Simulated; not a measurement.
A surface is cut from this relaxed crystal of WO$_{2}$:

```cif
data_structure
_symmetry_space_group_name_H-M 'P4_2/mnm'
_symmetry_Int_Tables_number 136
_cell_length_a 4.9552
_cell_length_b 4.9552
_cell_length_c 2.6697
_cell_angle_alpha 90.000
_cell_angle_beta 90.000
_cell_angle_gamma 90.000
_cell_volume 65.55
loop_
_atom_site_label
_atom_site_type_symbol
_atom_site_symmetry_multiplicity
_atom_site_Wyckoff_symbol
_atom_site_fract_x
_atom_site_fract_y
_atom_site_fract_z
_atom_site_occupancy
W1 W 2 a 0.00000 0.00000 0.00000 1
O1 O 4 f 0.28032 0.28032 0.00000 1
```

Miller indices refer to the conventional cell of P4_2/mnm (No. 136), a = 4.955 Å, b = 4.955 Å, c = 2.670 Å, α = 90.00°, β = 90.00°, γ = 90.00°.

The (210) slab of 23 planes, 12.1 Å thick with 15 Å of vacuum as cut; outer planes O (top) and O (bottom).

Theory: DFT PBEsol, scalar-relativistic, plane waves, PAW. Plane waves to 420 eV, a k mesh through Γ of 13×3×1 on the computed 35-atom cell and Gaussian smearing (0.10 eV); no spin polarisation. The cell repeats along c with a dipole correction in the vacuum.

The slab isn't stoichiometric (W11O24), so its surface energy depends on the chemical potentials; it is given with the excess atoms taken from the element's standard state, a limit at which the compound may itself be unstable, so the figure can be too low. The work function read from the bulk's Fermi level differs by 0.47 eV, so the slab's middle doesn't match the bulk reference (too thin, or relaxed to another structure or magnetic state). The slab's middle planes relax by over 3 % too, so it holds no bulk-like region.

Results for the relaxed slab:

```
Surface energy with the excess atoms taken from the elements : 0.00 J/m²
Work function                                                : 6.28 eV
```

Relaxation lowers the energy by 1.701 J/m² a face; the largest move is 0.842 Å.

```tsv
plane (bottom to top)	atoms	spacing to next, bulk (Å)	relaxed (Å)	change (%)	rumpling (Å)
1	O2	0.420	0.881	+110.0	0.537
2	W	0.420	0.203	-51.5	0.000
3	O2	0.688	0.525	-23.7	0.070
4	W	0.688	0.894	+29.8	0.000
5	O2	0.420	0.207	-50.7	0.110
6	W	0.420	0.554	+32.1	0.000
7	O2	0.688	0.855	+24.3	0.410
8	W	0.688	0.511	-25.8	0.000
9	O2	0.420	0.272	-35.2	0.298
10	W	0.420	0.603	+43.6	0.000
11	O2	0.688	0.665	-3.4	0.114
12	W	0.688	0.665	-3.4	0.000
13	O2	0.420	0.603	+43.6	0.114
14	W	0.420	0.272	-35.2	0.000
15	O2	0.688	0.511	-25.8	0.298
16	W	0.688	0.855	+24.3	0.000
17	O2	0.420	0.554	+32.1	0.410
18	W	0.420	0.207	-50.7	0.000
19	O2	0.688	0.894	+29.8	0.110
20	W	0.688	0.525	-23.7	0.000
21	O2	0.420	0.203	-51.5	0.070
22	W	0.420	0.881	+110.0	0.000
23	O2				0.537
```

Spin-orbit coupling is left out, which matters for the bands of heavy elements. Spin polarisation was left out, and a magnetic state may lie lower.

Cost: 6 of the runs behind this needed 1.9 s to 11 min of wall time each (median 5.6 s), on 1 to 4 threads of AMD EPYC 9R45 (Zen 5) or Intel Xeon Platinum 8375C (Ice Lake), where recorded. Of these: PBEsol cell relaxation (6 atoms), 6.4 s on 4 threads; PBEsol single point (2 runs, 6 to 35 atoms), 1.9 to 73 s each on 4 threads; PBEsol relaxation (35 atoms), 11 min on 4 threads. Launch command of the longest: `dft run input.yaml --threads 4 --pin off --max-ram 10240MiB --backend cpu --events-out ev --progress --plain --runs-dir out`. The times give a sense of scale, and aren't a controlled comparison. Some hosts were shared, and the program was a development build.
